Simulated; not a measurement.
GdZn:

```
Gd Zn
1.0
     3.61800    0.00000    0.00000
     0.00000    3.61800    0.00000
     0.00000    0.00000    3.61800
Gd Zn
1 1
Cartesian
  0.0000 0.0000 0.0000
  1.8090 1.8090 1.8090
```

Base run:

* Program: an electronic-structure code
* Functional: PBEsol
* Potentials or basis: built-in PAW
* Cutoff: 420 eV (not typed: the program's choice for these potentials)
* k mesh: 6 × 6 × 6
* Occupations: fermi-dirac, width 0.05 eV
* Spin: collinear spin, ferromagnetic start
* Starting moments: [7.0, 0.0] μB
* Fixed moment: 7 μB

Its results: pressure -3.3 GPa; site moments Gd +6.95; Zn -0.05 μB.

**Question.** After a change of settings the same cell gave: pressure 2.1 GPa; site moments Gd +5.40; Zn -0.60 μB. Which change was it?
A. fixed moment from 7 μB to 1.8 μB; moments at the start from [7.0, 0.0] to [1.8, 0.0]
B. fixed moment from 7 μB to 3.5 μB; moments at the start from [7.0, 0.0] to [3.5, 0.0]
C. fixed moment from 7 μB to 8.8 μB; moments at the start from [7.0, 0.0] to [8.8, 0.0]
D. fixed moment from 7 μB to 5.2 μB; moments at the start from [7.0, 0.0] to [5.2, 0.0]

**Answer.** B.

Caveats: the total moment is fixed, so each spin has its own Fermi level; the PAW data sets come from PBE, with cores solved anew for the run's functional, which leaves a small shift of forces and pressure; the thresholds are loose for stress.

Cost: 7 timed runs behind this (PBEsol single point; inputs of 2 atoms) took 2.4 to 6.2 s of wall time each (median 2.8 s), on 2 threads of Arm Neoverse V1. Launch command: `dft run input.yaml --threads 2 --pin off --max-ram 5632MiB --backend cpu --events-out ev --progress --plain --runs-dir out`. The hosts were shared, and the program was a development build.
